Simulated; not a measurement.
**ZrSi2: a jump of C**

Theory: DFT PBE, scalar-relativistic, plane waves, PAW. (420 eV cutoff, 4×3×4 k-mesh, Gaussian smearing of 0.10 eV, no spin polarisation)

In a supercell of 24 host sites, interstitial C hops to an equivalent place, moving 2.34 Å between the relaxed ends. Climbing-image nudged elastic band at fixed cell with images 0 (start) to 6 (end), the path measured over all atoms, converged to 0.05 eV/Å; the order of the saddle wasn't checked, and the small cell leaves errors of about a tenth of an eV.

Command:

```bash
dft run input.yaml --threads 4 --pin off --max-ram 10240MiB --backend cpu --events-out ev --progress --plain --runs-dir out
```

Input:

```yaml
crystal:
  lattice:
    - [-7.4103613276, 0.0, 0.0]
    - [-1.8525903319, -7.394013126, 0.0]
    - [-3.7051806638, 0.0, 7.3581440199]
  atoms:
    - { symbol: Zr, position: [0.1128692287, 0.7900837291, 0.8774855647] }
    - { symbol: Zr, position: [0.8650487332, 0.7864157359, 0.3750054808] }
    - { symbol: Zr, position: [0.6153689666, 0.7900632255, 0.8725117763] }
    - { symbol: Zr, position: [0.3642735786, 0.7915005455, 0.3749820758] }
    - { symbol: Zr, position: [0.6221178702, 0.2146309807, 0.6450207111] }
    - { symbol: Zr, position: [0.3841709763, 0.2084860781, 0.1267724579] }
    - { symbol: Zr, position: [0.1359249635, 0.2085569197, 0.6232808761] }
    - { symbol: Zr, position: [0.8921122937, 0.2146035473, 0.1050246147] }
    - { symbol: Si, position: [0.2874341269, 0.0972762936, 0.8749945192] }
    - { symbol: Si, position: [0.0331989407, 0.1067817572, 0.3750438775] }
    - { symbol: Si, position: [0.787377458, 0.0972805014, 0.8749721315] }
    - { symbol: Si, position: [0.5366567262, 0.1069318942, 0.3750384403] }
    - { symbol: Si, position: [0.4594528009, 0.8843438096, 0.6283384853] }
    - { symbol: Si, position: [0.2222221826, 0.8838381759, 0.1216703809] }
    - { symbol: Si, position: [0.9689693194, 0.8837673647, 0.6283209002] }
    - { symbol: Si, position: [0.712831089, 0.8843822106, 0.1216056039] }
    - { symbol: Si, position: [0.4328520684, 0.5040490686, 0.8806562885] }
    - { symbol: Si, position: [0.18912745, 0.5011052233, 0.375019327] }
    - { symbol: Si, position: [0.9384896748, 0.5040145815, 0.8694031414] }
    - { symbol: Si, position: [0.6820828686, 0.5100076417, 0.3749924155] }
    - { symbol: Si, position: [0.3127741506, 0.4993956858, 0.6257591032] }
    - { symbol: Si, position: [0.0605475169, 0.49756606, 0.1249749354] }
    - { symbol: Si, position: [0.8105052954, 0.4975895493, 0.6250208786] }
    - { symbol: Si, position: [0.5635255837, 0.4993550924, 0.1242488842] }
    - { symbol: C, position: [0.7873009591, 0.0974787747, 0.3750519592] }
basis:
  ecutwfc: 420
  xc_grid: 2
kpoints:
  mp_grid: { grid: [4, 3, 4], shift: [0.0, 0.0, 0.0] }
hamiltonian:
  xc: pbe
scf:
  occupations: { method: gaussian, width: 0.1 }
output:
  forces: true
neb:
  images: 5
  f_tol: 0.05
  max_iterations: 70
  order_check: false
  final_atoms:
    - { symbol: Zr, position: [0.1157941604, 0.7914430803, 0.8732808761] }
    - { symbol: Zr, position: [0.8778630916, 0.7853964527, 0.3550246147] }
    - { symbol: Zr, position: [0.6078614187, 0.7853690193, 0.8950207111] }
    - { symbol: Zr, position: [0.3640565657, 0.7915139219, 0.3767724579] }
    - { symbol: Zr, position: [0.6349457859, 0.2135842641, 0.6250054808] }
    - { symbol: Zr, position: [0.3871192571, 0.2099367745, 0.1225117763] }
    - { symbol: Zr, position: [0.1357443455, 0.2084994545, 0.6249820758] }
    - { symbol: Zr, position: [0.8846452065, 0.2099162709, 0.1274855647] }
    - { symbol: Si, position: [0.2777097804, 0.1162326353, 0.8783209002] }
    - { symbol: Si, position: [0.040563307, 0.1156177894, 0.3716056039] }
    - { symbol: Si, position: [0.7872087138, 0.1156561904, 0.8783384853] }
    - { symbol: Si, position: [0.5311074365, 0.1161618241, 0.3716703809] }
    - { symbol: Si, position: [0.4667571818, 0.8932182428, 0.6250438775] }
    - { symbol: Si, position: [0.2126504105, 0.9027194986, 0.1249721315] }
    - { symbol: Si, position: [0.9633048335, 0.8930681058, 0.6250384403] }
    - { symbol: Si, position: [0.7125713539, 0.9027237064, 0.1249945192] }
    - { symbol: Si, position: [0.439473826, 0.5024104507, 0.8750208786] }
    - { symbol: Si, position: [0.1872255321, 0.5006449076, 0.3742488842] }
    - { symbol: Si, position: [0.9364667462, 0.5006043142, 0.8757591032] }
    - { symbol: Si, position: [0.6894775477, 0.50243394, 0.3749749354] }
    - { symbol: Si, position: [0.310853223, 0.4988947767, 0.625019327] }
    - { symbol: Si, position: [0.0671071838, 0.4959854185, 0.1194031414] }
    - { symbol: Si, position: [0.8179247159, 0.4899923583, 0.6249924155] }
    - { symbol: Si, position: [0.5614916432, 0.4959509314, 0.1306562885] }
    - { symbol: C, position: [0.7126470817, -0.0974787747, 0.6250519592] }
```

Course of the band:

```tsv
iteration	largest band force (eV/Å)	climbing image	energies over image 0 (eV)
1	6.019	none	0.000 0.786 2.383 3.286 2.382 0.785 0.000
2	1.387	none	0.000 0.482 1.470 2.066 1.468 0.481 0.000
3	0.302	3	0.000 0.394 1.291 1.803 1.290 0.393 0.000
4	0.167	3	0.000 0.383 1.268 1.774 1.267 0.382 0.000
5	0.057	3	0.000 0.378 1.260 1.767 1.259 0.378 0.000
6	0.015	3	0.000 0.378 1.260 1.767 1.259 0.377 0.000
```

Final band:

```csv
image,path (Å),E − E(0) (eV),C x (Å),C y (Å),C z (Å),force on C (eV/Å)
0,0.00,0.000,-7.404,-0.721,2.760,0.01
1,0.44,0.378,-7.405,-0.482,2.997,1.54
2,0.87,1.260,-7.403,-0.244,3.327,1.91
3,1.31,1.767,-7.410,0.000,3.679,0.00
4,1.74,1.259,-7.418,0.244,4.032,1.91
5,2.18,0.377,-7.416,0.483,4.362,1.54
6,2.62,0.000,-7.416,0.721,4.599,0.01
```

Barrier 1.77 eV. Time: 16 min on 4 threads of Oxide Virtual Turin-like Processor (Zen 5), with other jobs on the host, peak memory 4.8 GiB.